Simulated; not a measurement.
A run of the program is set up as follows.

The input input.yaml:

```yaml
crystal:
  lattice:
    - [-2.0945033, 2.0945033, 4.94328244]
    - [2.0945033, -2.0945033, 4.94328244]
    - [2.0945033, 2.0945033, -4.94328244]
  atoms:
    - { symbol: Ir, position: [0.64711824, 0.64711824, 0.0] }
    - { symbol: Ca, position: [0.99997465, 0.99997465, 0.0] }
    - { symbol: Si, position: [0.75904259, 0.25904259, 0.5] }
    - { symbol: Si, position: [0.25904259, 0.75904259, 0.5] }
    - { symbol: Si, position: [0.40895194, 0.40895194, 0.0] }
hamiltonian:
  xc: pbe
  pseudopotentials: { kind: paw }
kpoints:
  mp_grid: { grid: [9, 9, 9] }
scf:
  occupations: { method: fermi_dirac, width: 0.05 }
output:
  forces: true
  stress: true
  eigenvalues: true
```

Potentials or basis: built-in PAW.

The run is started by

```bash
$ dft run input.yaml --threads 2 --pin off --max-ram 5120MiB --backend cpu --events-out ev --progress --plain --runs-dir out
```

**Question.** What does it give for the band gap on the k mesh?

**Answer.** None (metal or under the smearing width).

**Question.** Predict the largest force.

**Answer.** 0.138 eV/Å.

**Question.** What does it give for the pressure?

**Answer.** 1.7 GPa.

Stress tensor (GPa, compression positive):
```
1.81 0.00 0.00
0.00 1.81 0.00
0.00 0.00 1.50
```

The run has no spin-orbit coupling, so splittings on Ir are missing.

The PBE single point behind this (5 atoms in its input) needed 7.8 s of wall time on 2 threads of Intel Xeon at 2.7 GHz, with a peak memory of 0.46 GiB. The host was shared, and the program was a development build.
